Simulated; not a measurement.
**Forms of ZnAs₂: one energy to predict**

Level of theory: DFT PBE, scalar-relativistic, plane waves, PAW. Settings: cutoff 420 eV, Γ-centred meshes spaced at most about 0.3 Å⁻¹, and about 0.25 Å⁻¹ or finer for metals (2π included), Gaussian smearing. No spin polarisation.

All energies are static (0 K, no zero-point motion). Rows are sorted by volume; energies count from the lowest form computed. Coordination counts As atoms around Zn (those within 1.25 times the shortest such distance or 1.15 times the sum of covalent radii; a plus sign parts nearer from farther groups; the shortest distance is added where it is long for a bond).

```tsv
row	form	source	atoms	coordination	V (Å³/atom)	gap on mesh (eV)	ΔE (meV/atom)
1	C2/c	invented	6	Zn 6	18.9	0	250
2	cadmium chloride type, R-3m	invented	3	Zn 6+2	19.8	0	?
3	P4/mmm	invented	3	Zn 8	20.3	0	356
4	cubic Laves (C15) type, Fd-3m	invented	6	Zn 12 from 3.3 Å	20.4	0	597
5	P2_1/c	Materials Project, matches COD	24	Zn 4	24.2	0.23	0
```

The cell of row 2:

```cif
data_structure
_symmetry_space_group_name_H-M 'P 1'
_symmetry_Int_Tables_number 1
_cell_length_a 5.5709
_cell_length_b 5.5709
_cell_length_c 5.5709
_cell_angle_alpha 38.263
_cell_angle_beta 38.263
_cell_angle_gamma 38.263
_cell_volume 59.55
loop_
_atom_site_label
_atom_site_type_symbol
_atom_site_fract_x
_atom_site_fract_y
_atom_site_fract_z
_atom_site_occupancy
Zn1 Zn 0.00000 0.00000 0.00000 1
As1 As 0.78065 0.78065 0.78065 1
As2 As 0.21935 0.21935 0.21935 1
```

Problem. How far above the lowest form does the open row lie?

Solution. 0.34 eV/atom, which puts it above row 1 and below row 3. Counting As atoms around Zn, row 2 has Zn 6+2 and the lowest form (row 5) has Zn 4. The lowest form (row 5) holds As–As chains (shortest 2.45 Å); in row 2 the shortest As–As distance is 2.66 Å, near bonding range too.

The lowest form is a structure that the Crystallography Open Database (COD) lists.

The k mesh leaves some 4 meV/atom of noise in the energy of each metallic cell. Kohn–Sham gaps at this level usually fall short of measured ones. Cells relaxed within their symmetry can be saddle points. Some structure types and database cells were kept out of the candidates from the start, so a known form may be missing.
